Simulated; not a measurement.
**WO₃: 17O NMR of the central transition**

Cell: a computed structure from the Materials Project (it need not be an observed phase), ions relaxed with PBE at fixed cell.

Space group P4/ncc:1 (No. 130); a = 5.2366, c = 7.8992 Å.

```
site  Wyckoff  site symmetry       x       y       z
   W       4c            4..  0.0000  0.5000  0.2161
  O5       8f            ..2  0.2982  0.2982  0.7500
 O13       4c            4..  0.0000  0.5000  0.9938
```

One atom of each set is listed.

Computed with an electronic-structure code: DFT, PBE, plane waves and PAW, scalar-relativistic, 420 eV cutoff, Γ-centred 4×4×3 k-points, Fermi–Dirac smearing 0.02 eV.

17O has I = 5/2 and Q = -25.58 mb (Pyykkö 2018); at 35.2 T its Larmor frequency is ν₀ = 203.3 MHz. Only the quadrupole interaction is simulated: positions count from each site's isotropic chemical shift, and J coupling is left out, as are shift anisotropy and dipolar coupling, which fast spinning averages.

Simulated pattern of one O site (fast magic-angle spinning, Gaussian broadening 0.03 kHz):

| offset (kHz) | height |
| --- | --- |
| -0.6427 | 0 |
| -0.6258 | 1 |
| -0.6090 | 5 |
| -0.5921 | 8 |
| -0.5753 | 9 |
| -0.5584 | 9 |
| -0.5415 | 10 |
| -0.5247 | 10 |
| -0.5078 | 10 |
| -0.4910 | 13 |
| -0.4741 | 22 |
| -0.4573 | 31 |
| -0.4404 | 34 |
| -0.4236 | 37 |
| -0.4067 | 40 |
| -0.3898 | 43 |
| -0.3730 | 50 |
| -0.3561 | 66 |
| -0.3393 | 95 |
| -0.3224 | 100 |
| -0.3056 | 85 |
| -0.2887 | 76 |
| -0.2719 | 73 |
| -0.2550 | 72 |
| -0.2381 | 74 |
| -0.2213 | 78 |
| -0.2044 | 88 |
| -0.1876 | 100 |
| -0.1707 | 94 |
| -0.1539 | 78 |
| -0.1370 | 68 |
| -0.1201 | 62 |
| -0.1033 | 57 |
| -0.0864 | 53 |
| -0.0696 | 50 |
| -0.0527 | 47 |
| -0.0359 | 38 |
| -0.0190 | 17 |
| -0.0022 | 3 |
| 0.0147 | 0 |

Question: Which |C_Q| and η does the pattern imply?

Answer: The pattern spans 0.587 kHz before broadening and its centre of gravity is at -0.253 kHz, which fixes P_Q; the places of the horns and steps fix η. That gives P_Q = 2.93 MHz, |C_Q| = 2.82 MHz and η = 0.47, the values that the calculation gives site O5 (2 W at 1.90 Å, angle 158°). The other sites have |C_Q| = 1.06 MHz. The sign of C_Q can't be read from the pattern.

Without spin–orbit coupling the gradients at and beside W can be off by some per cent, at some sites by more.

Cost: the run behind this (16 atoms in its input) took 72 s (wall time) on one thread of Arm Neoverse N1. Command: `dft run input.yaml --threads 1 --pin off --max-ram 3072MiB --backend cpu --events-out ev --progress --plain --runs-dir out`. The host was shared, so the time is rough. The program was a development build.
